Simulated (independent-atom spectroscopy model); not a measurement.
# RbAlH₈N₄: microprobe k-ratios

Material: RbAlH₈N₄, density 2.12 g/cm³ (from a DFT-relaxed cell). Simulated microprobe data: single-scattering Monte Carlo (8000 tracks, Dirac elastic cross sections, Joy-Luo stopping), k-ratios against notional pure-element standards, absorption on the way out, no fluorescence or Coster-Kronig feeding. H to Be give no line. Absorption of lines under 1 keV comes from tables that are poor there, so their k-ratios are uncertain by tens of per cent; lines near an edge of the matrix are ill-defined too.

Input settings:

```yaml
task: "epma"
elements: ["Rb", "Al", "H", "N"]
counts: [1, 1, 8, 4]
density: 2.12   # g/cm^3
beam_energy: 5.0   # keV
take_off_angle: 52.5   # deg
```

Beam 5 keV at normal incidence, take-off angle 52.5°.

| line | mass share (%) | k-ratio | k / mass fraction | escaping fraction | mean depth (nm) |
| --- | --- | --- | --- | --- | --- |
| Rb Lα | 48.4 | 0.348 | 0.72 | 0.97 | 100 |
| Al Kα | 15.3 | 0.143 | 0.94 | 0.97 | 110 |
| N Kα | 31.7 | 0.257 | 0.81 | 0.67 | 130 |

Run: 0.14 s of CPU time on 1 thread of Intel(R) Xeon(R) Processor @ 2.60GHz (shared host), peak memory 0.87 GiB. The time includes the standards where they had not yet been cached.
